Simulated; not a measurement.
Crystal: In2Bi.

```
CELL_PARAMETERS angstrom
5.47600 0.00000 0.00000
-2.73800 4.74236 0.00000
0.00000 0.00000 6.54000
ATOMIC_POSITIONS crystal
Bi 0.66667 0.33333 0.75000
Bi 0.33333 0.66667 0.25000
In 0.66667 0.33333 0.25000
In 0.33333 0.66667 0.75000
In 0.00000 0.00000 0.50000
In 0.00000 0.00000 0.00000
```

```yaml
Program: an electronic-structure code
Task: single point
Functional: PBEsol
Potentials_or_basis: built-in PAW
Cutoff: "420 eV (not typed: the program's choice for these potentials)"
k_mesh: 6 × 6 × 4
Occupations: fermi-dirac, width 0.05 eV
Spin: no spin polarisation
```

On this cell: pressure -0.5 GPa; largest force under 0.003 eV/Å; band gap on the k mesh none (metal or under the smearing width).

The same run follows on a disturbed copy (atoms moved at random, drawn with an rms of 0.05 Å):

```
Bi In
1.0
     5.47600    0.00000    0.00000
    -2.73800    4.74236    0.00000
     0.00000    0.00000    6.54000
Bi In
2 4
Direct
  0.66741 0.33793 0.75247
  0.33719 0.65726 0.25024
  0.67100 0.33857 0.24829
  0.33449 0.66689 0.75110
  0.99320 0.99447 0.50346
  0.99964 0.99588 0.99428
```

**Question.** What changes?

**Answer.** The energy (extrapolated to zero smearing) moves by +2.1 meV/atom; pressure -0.5 GPa; largest force 0.179 eV/Å; band gap on the k mesh none (metal or under the smearing width).

Forces on the atoms (eV/Å):
```
Bi   0.045 -0.082 -0.042
Bi  -0.109  0.138  0.033
In   0.077 -0.144  0.036
In  -0.040  0.023 -0.029
In   0.022  0.034 -0.109
In   0.005  0.031  0.110
```

Stress tensor (GPa, compression positive):
```
-0.48 -0.12  0.00
-0.12 -0.89  0.00
 0.00  0.00 -0.04
```

Caveats: spin-orbit coupling is left out, which moves the levels of the heavy elements; the PAW data sets come from PBE, with cores solved anew for the run's functional, which leaves a small shift of forces and pressure.

Timing: of two timed runs behind this (PBEsol single point; inputs of 6 atoms), the shorter took 6.1 s of wall time and the longer 28 s, on one thread of Intel Xeon at 2.3 GHz. Launch command: `dft run input.yaml --threads 1 --pin off --max-ram 3584MiB --backend cpu --events-out ev --progress --plain --runs-dir out`. The hosts were shared with other jobs. The program was a development build.
